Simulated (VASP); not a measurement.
HBr, 8 atoms in the cell. The structure is monoclinic, space group C2/m (No. 12). The conventional cell has a = 3.337 Å, b = 7.594 Å, c = 4.109 Å, α = 90.00°, β = 112.23°, γ = 90.00°. Around H (site symmetry 2/m) lie 2 Br at 1.67 Å. Br (site symmetry 2/m) has 2 H at 1.67 Å as nearest neighbours.  The cell isn't the ideal one: shear of c along a, cell held, atoms relaxed: -3.0 %.

| Property | Result |
| --- | --- |
| Program | VASP 6.6.1 |
| Task | single point |
| Functional | r2SCAN |
| Potentials or basis | VASP PAW PBE potentials, release 64 (H, Br) |
| Cutoff | 520 eV |
| k mesh | 8 × 4 × 4 |
| Occupations | gaussian, width 0.02 eV |
| Spin | no spin polarisation |
| Dipole correction | no |
| Further INCAR settings | ALGO = Normal; EDIFF = 1e-06; NBANDS = 26 |

Potentials or basis: VASP PAW PBE potentials, release 64 (H, Br).

Run with:

```bash
$ cat potpaw_PBE.64/H/POTCAR potpaw_PBE.64/Br/POTCAR > POTCAR
$ cp INCAR.step1 INCAR
$ mpirun -np 1 vasp_std > vasp.out
$ cp INCAR.step2 INCAR
$ mpirun -np 1 vasp_std > vasp.out
```

Hardware: 1 thread of Intel(R) Xeon(R) 6975P-C (Granite Rapids), with other jobs on the host.

Question: Estimate the wall time of this run.

Answer: Run time: 7.5 min on 1 thread of Intel(R) Xeon(R) 6975P-C (Granite Rapids), on a shared host, peak memory 0.44 GiB. Counts: scf iterations 10, k points 54.
